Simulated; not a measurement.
Input and command of a plane-wave DFT calculation:

```yaml
crystal:
  lattice:
    - [-3.287, 3.287, 2.0343]
    - [3.287, -3.287, 2.0343]
    - [3.287, 3.287, -2.0343]
  atoms:
    - { symbol: Sc, position: [0.0, 0.0, 0.0] }
    - { symbol: Ag, position: [0.6, 0.2, 0.8] }
    - { symbol: Ag, position: [0.8, 0.6, 0.4] }
    - { symbol: Ag, position: [0.4, 0.8, 0.2] }
    - { symbol: Ag, position: [0.2, 0.4, 0.6] }
basis:
  ecutwfc: 420
kpoints:
  mp_grid: { grid: [10, 10, 10] }
hamiltonian:
  xc: pbesol
scf:
  occupations: { method: gaussian, width: 0.1 }
output:
  forces: true
  stress: true
  eigenvalues: true
relax:
  adjacent_minimum: "off"
  f_tol: 0.005
  max_steps: 80
  cell: { stress_tol: 0.05 }
```

```bash
dft run input.yaml --threads 1 --pin off --max-ram 2560MiB --backend cpu --events-out ev --progress --plain --runs-dir out
```

Processor: Arm Neoverse V1, 1 thread, on a host shared with other jobs.

Problem. How long does it run, and how much memory does it take?

Solution. About 3.3 min on 1 thread of Arm Neoverse V1, with other jobs on the host, peak memory 0.71 GiB. It solves 53 bands at 144 k points (the mesh reduced by symmetry) with about 1687 plane waves (on the last cell), in 34 SCF iterations over 5 ionic steps.
